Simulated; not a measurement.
**Pressure against volume: EuN**

```
CELL_PARAMETERS angstrom
0.00000 2.50700 2.50700
2.50700 0.00000 2.50700
2.50700 2.50700 0.00000
ATOMIC_POSITIONS crystal
Eu 0.00000 0.00000 0.00000
N 0.50000 0.50000 0.50000
```

Conventional cell: a = 5.014 Å, b = 5.014 Å, c = 5.014 Å, α = 90.00°, β = 90.00°, γ = 90.00°. Around Eu (atom 1) lie 6 N at 2.51 Å. Around N (atom 2) lie 6 Eu at 2.51 Å.

The cell is COD entry 9008631, as deposited and not checked against the literature; nothing was relaxed.

Semilocal functionals without a Hubbard term describe localised f shells poorly; where the shell is localised, the real material differs.

Other magnetic orders may lie lower; this is the state that the run reached.

Spin–orbit coupling is left out, though it moves levels of the heavy atoms by tenths of an eV or more.

Methods: DFT, PBE, all-electron LAPW, scalar-relativistic; DFT, PBE, PAW with the program's default frozen-core files, scalar-relativistic.

For LAPW: a Γ-centred 11×11×11 k mesh, Fermi–Dirac smearing of 0.03 eV, basis error target 0.5 meV/atom, spin-polarised from start moments Eu1 7 μB. PAW takes a cutoff of 420 eV at this cell. The runs share mesh, smearing and spin set-up. Plane-wave (PAW) pressures include the program's estimate of the Pulay term.

The cell above is scaled evenly, with fractional coordinates and shape held.

```
V/V(cell)  V (Å³/atom)  P, LAPW (GPa)  P, PAW (GPa)  moment, LAPW (μB)  free energy over the lowest listed, PAW (meV/atom)
   0.9405       14.819          11.00         10.81               6.00                                                36.8
   0.9700       15.284           6.27          6.08               6.00                                                12.5
   1.0000       15.757           2.21          2.02               6.00                                                 0.7
   1.0300       16.229          -1.29         -1.46               6.00                                                 0.0
   1.0600       16.702              ?             ?                  ?                                                   ?
```

(1) Fill in the row V/V(cell) = 1.0600.

(2) What do Birch–Murnaghan fits to the pressures give?

## Answers

(1) P, LAPW (GPa) = -4.28, P, PAW (GPa) = -4.45, moment, LAPW (μB) = 6.00, free energy over the lowest listed, PAW (meV/atom) = 8.8.

(2) LAPW: V0 = 16.05 Å³/atom, B0 = 116 GPa, B0′ = 4.3; PAW: V0 = 16.02 Å³/atom, B0 = 117 GPa, B0′ = 4.4.

Time and hardware: 10 timed runs behind this (inputs of 2 atoms) took 7.9 to 74 s of wall time each (median 35 s), on one thread of Arm Neoverse V2. Launch command: `dft run input.yaml --threads 1 --pin off --max-ram 3072MiB --backend cpu --events-out ev --progress --plain --runs-dir out`. The hosts were shared with other jobs. The program was a development build.
